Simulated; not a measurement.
Relaxed free-standing sheet of ZrS3:

```
CELL_PARAMETERS angstrom
3.61038 0.00000 0.00000
0.00000 5.10083 0.00000
0.00000 0.00000 37.86288
ATOMIC_POSITIONS crystal
S 0.25000 0.63265 0.42206
S 0.25000 0.22357 0.42211
Zr 0.75000 0.42833 0.46352
S 0.75000 0.92834 0.48702
S 0.25000 0.42841 0.51298
Zr 0.25000 0.92842 0.53648
S 0.75000 0.13318 0.57789
S 0.75000 0.72410 0.57794
```

These are results of an electronic-structure code, DFT PBE+D3(BJ), scalar-relativistic, plane waves, PAW, not measurements. Plane waves to 420 eV, a k mesh through Γ of 8×6×1 on the computed 8-atom cell and Gaussian smearing (0.02 eV); no spin polarisation. No periodic images along c.

```yaml
Band_gap_on_the_sampled_k_points: 1.08 eV
Least_direct_gap: 1.17 eV
Ionisation_potential_from_the_Kohn-Sham_band_edge: 5.95 eV
Electron_affinity_from_the_Kohn-Sham_band_edge: 4.87 eV
Bader_charges_e: S1 -0.47, S2 -0.47, Zr3 2.01, S4 -1.07, S5 -1.07, Zr6 2.01, S7 -0.47, S8 -0.47
```

Path Γ–X–S–Y–Γ–S, 16 steps a segment, one row in 4; levels in eV from the Fermi level, bands counted among those of the PAW valence electrons:

```tsv
k (1/Å)	point	band 28	band 29	band 30	band 31	band 32	band 33
0.000	Γ	-0.86	-0.64	-0.64	0.54	1.07	2.93
0.217		-1.06	-0.90	-0.83	0.97	1.51	2.89
0.435		-1.52	-1.14	-1.11	1.76	2.12	3.06
0.653		-2.05	-1.32	-1.22	2.51	2.57	2.96
0.870	X	-2.17	-1.32	-1.32	2.81	2.81	3.05
1.024		-1.99	-1.40	-1.40	2.65	2.65	3.04
1.178		-1.87	-1.45	-1.45	2.37	2.37	2.77
1.332		-2.01	-1.46	-1.46	1.64	1.64	2.60
1.486	S	-2.08	-1.53	-1.53	1.18	1.18	2.72
1.704		-1.92	-1.49	-1.49	1.15	1.15	2.63
1.921		-1.52	-1.38	-1.38	1.08	1.08	2.13
2.139		-1.28	-1.04	-1.04	0.99	0.99	1.46
2.356	Y	-1.20	-0.75	-0.75	0.89	0.89	1.14
2.510		-1.10	-0.82	-0.64	0.91	1.06	1.30
2.664		-1.00	-0.85	-0.55	0.80	1.07	2.05
2.818		-0.86	-0.82	-0.56	0.62	1.07	2.59
2.972	Γ	-0.86	-0.64	-0.64	0.54	1.07	2.93
3.239		-1.03	-0.94	-0.85	1.05	1.50	2.73
3.505		-1.50	-1.27	-1.16	1.97	2.10	2.40
3.772		-1.77	-1.45	-1.40	1.58	1.66	2.46
4.038	S	-2.08	-1.53	-1.53	1.18	1.18	2.72
```

Cost: 1 run of about 3.2 core-minutes, on Intel Xeon 6975P-C (Granite Rapids) (shared hosts).